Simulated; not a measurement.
**Elastic constants of YCu (Pm-3m), step by step**

```
Y Cu
1.0
     3.46348    0.00000    0.00000
     0.00000    3.46348    0.00000
     0.00000    0.00000    3.46348
Y Cu
1 1
Direct
  0.00000 0.00000 0.00000
  0.50000 0.50000 0.50000
```

The conventional cell has a = 3.463 Å, b = 3.463 Å, c = 3.463 Å, α = 90.00°, β = 90.00°, γ = 90.00°. Y (atom 1) has 8 Cu at 3.00 Å as nearest neighbours. Cu (atom 2) is surrounded by 8 Y at 3.00 Å.

Level of theory, where no other is named: r²SCAN, all-electron LAPW, scalar-relativistic. k mesh 12×12×12, strains of ±0.005, Fermi-Dirac smearing of 0.100 eV, basis error target 1 meV/atom. The cell was relaxed by PAW under this functional. This phase needn't be the one found at ambient conditions.

The cell is cubic and carries a residual pressure of 0.01 GPa at this level. Each strain component that symmetry leaves independent is applied at ±0.005, the ions relax wherever a strain frees them, and the stress (tension positive, GPa) is read. Shears are engineering strains, γ = 2ε.

```json
{"strain": "xx", "size": "-0.005", "σxx": "-0.6756", "σyy": "-0.2530", "σzz": "-0.2530", "σyz": "0.0000", "σxz": "0.0000", "σxy": "0.0000"}
{"strain": "xx", "size": "+0.005", "σxx": "0.6277", "σyy": "0.2182", "σzz": "0.2182", "σyz": "0.0000", "σxz": "0.0000", "σxy": "0.0000"}
{"strain": "yz", "size": "-0.005", "σxx": "-0.0165", "σyy": "-0.0161", "σzz": "-0.0161", "σyz": "-0.1902", "σxz": "0.0000", "σxy": "0.0000"}
{"strain": "yz", "size": "+0.005", "σxx": "-0.0165", "σyy": "-0.0161", "σzz": "-0.0161", "σyz": "0.1902", "σxz": "0.0000", "σxy": "0.0000"}
```

A central difference gives one constant, for example C11 ≈ (0.6277 − (-0.6756))/(0.01) = 130.3 GPa; the program then imposes the crystal's symmetry on the whole matrix.

(1) What are the independent elastic constants?

(2) Do they meet the Born conditions?

(3) What moduli does a random aggregate of grains have?

(4) With the density of 6.093 g/cm³, how fast does sound travel, and what Debye temperature follows?

(5) How far do the constants move if PAW replaces LAPW in the same cell?

(6) What happens at 30 GPa (cell relaxed there)?

Results:

(1) C11 = 130.3, C12 = 47.1, C44 = 38.0 GPa.

(2) C11 − C12 = 83.2, C11 + 2C12 = 224.6 and C44 = 38.0 GPa must all be positive, so the crystal is elastically stable; that says nothing yet of its phonons.

(3) B = (C11 + 2C12)/3 = 74.9 GPa. G_V = (C11 − C12 + 3C44)/5 = 39.5 and G_R = 5(C11 − C12)C44/(4C44 + 3(C11 − C12)) = 39.4, so G_H = 39.4 GPa. Then E = 9BG/(3B + G) = 100.6 GPa, ν = (3B − 2G)/(6B + 2G) = 0.276 and B/G = 1.90, on the ductile side of Pugh's 1.75 (a rule of thumb).

(4) 

| direction | slow (m/s) | middle (m/s) | fast (m/s) |
| --- | --- | --- | --- |
| [100] | 2499 | 2499 | 4625 |
| [110] | 2499 | 2613 | 4561 |
| [111] | 2575 | 2575 | 4540 |

The mean of v⁻³ over directions and branches gives v_m = 2832 m/s and θ_D = (ħ/k_B) v_m (6π²n)^(1/3) = 307 K, n being atoms per volume. Young's modulus spans 98 to 105 GPa over directions, and the universal anisotropy index is 0.01.

(5) 

```json
{"constant": "C11", "LAPW (GPa)": "130.3", "PAW (GPa)": "130.1", "difference": "-0.2"}
{"constant": "C12", "LAPW (GPa)": "47.1", "PAW (GPa)": "47.0", "difference": "-0.1"}
{"constant": "C44", "LAPW (GPa)": "38.0", "PAW (GPa)": "37.9", "difference": "-0.1"}
```

(6) The volume falls to 0.7823 of its value, and C11 = 243.8, C12 = 151.3, C44 = 74.6 GPa (slopes of the stress), in this structure whether or not another phase takes over.

Limits of these numbers: responses of metals move with mesh and smearing; the frozen-core PAW files of the compared runs were fitted under PBE, their cores solved anew for this functional.

Timing: 3 timed runs behind this (r2SCAN elastic-constant; inputs of 2 atoms) needed 2.5 to 6.1 min of wall time each, on one thread of Arm Neoverse V1. Launch command: `dft run input.yaml --threads 1 --pin off --max-ram 2560MiB --backend cpu --events-out ev --progress --plain --runs-dir out`. The hosts were shared, so the times are rough. The program was a development build.
